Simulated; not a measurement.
HgTe: a faulty run and its cure

Someone meant to compute HgTe with PBEsol, plane waves and PAW and wrote this input.

```yaml
crystal:
  lattice:
    - [4.6554375016, 0.0, 0.0]
    - [-2.3277187508, 4.0317271421, 0.0]
    - [0.0, 0.0, 10.42318864]
  atoms:
    - { symbol: Hg, position: [0.31614153, 0.31614153, 0.0] }
    - { symbol: Hg, position: [0.0, 0.68385847, 0.6666666667] }
    - { symbol: Hg, position: [0.68385847, 0.0, 0.3333333333] }
    - { symbol: Te, position: [0.48557095, 0.48557095, 0.5] }
    - { symbol: Te, position: [0.0, 0.51442905, 0.1666666667] }
    - { symbol: Te, position: [0.51442905, 0.0, 0.8333333333] }
basis:
  ecutwfc: 420
kpoints:
  mp_grid: { grid: [6, 6, 4] }
hamiltonian:
  xc: pbe96
scf:
  occupations: { method: gaussian, width: 0.02 }
output:
  forces: true
  stress: true
  eigenvalues: true
```

Command:

```bash
dft run input.yaml --threads 1 --pin off --max-ram 2560MiB --backend cpu --events-out ev --progress --plain --runs-dir out
```

Output, shortened:

```text
Error: YAML parse error: error: line 18 column 7: hamiltonian.xc: unknown variant `pbe96`, expected one of `lda`, `lda-pw`, `pw92`, `pbe`, `pbesol`, `rpbe`, `revpbe`, `blyp`, `pbe0`, `revpbe0`, `b3lyp`, `b3lyp5`, `hse06`, `wpbeh`, `hiss`, `lc_wpbe`, `cam_b3lyp`, `hf`, `r2scan`, `r2scanh`, `r2scan0`, `r2scan50`
  --> <input>:18:7
   |
16 |   mp_grid: { grid: [6, 6, 4] }
17 | hamiltonian:
18 |   xc: pbe96
   |       ^ hamiltonian.xc: unknown variant `pbe96`, expected one of `lda`, `lda-pw`, `pw92`, `pbe`, `pbesol`, `rpbe`, `revpbe`, `blyp`, `pbe0`, `revpbe0`, `b3lyp`, `b3lyp5`, `hse06`, `wpbeh`, `hiss`, `lc_wpbe`, `cam_b3lyp`, `hf`, `r2scan`, `r2scanh`, `r2scan0`, `r2scan50`
19 | scf:
20 |   occupations: { method: gaussian, width: 0.02 }
   |
```

**Question.** Name the fault and the cure.

**Answer.** The fault is a functional's name that the program doesn't know. The name isn't in the program's list. The cure is a listed name.

Fix:

```diff
 hamiltonian:
-  xc: pbe96
+  xc: pbesol
```

With the mended input the run converges and gives a pressure of -1.70 GPa, a largest force of 0.032 eV/Å, a gap on the mesh of 0.61 eV.

The mended run took 34 s on 1 thread of Intel(R) Xeon(R) Platinum 8259CL CPU @ 2.50GHz (Skylake/Cascade Lake), with other jobs on the host, peak memory 0.57 GiB.

This form isn't the usual stable structure of the compound.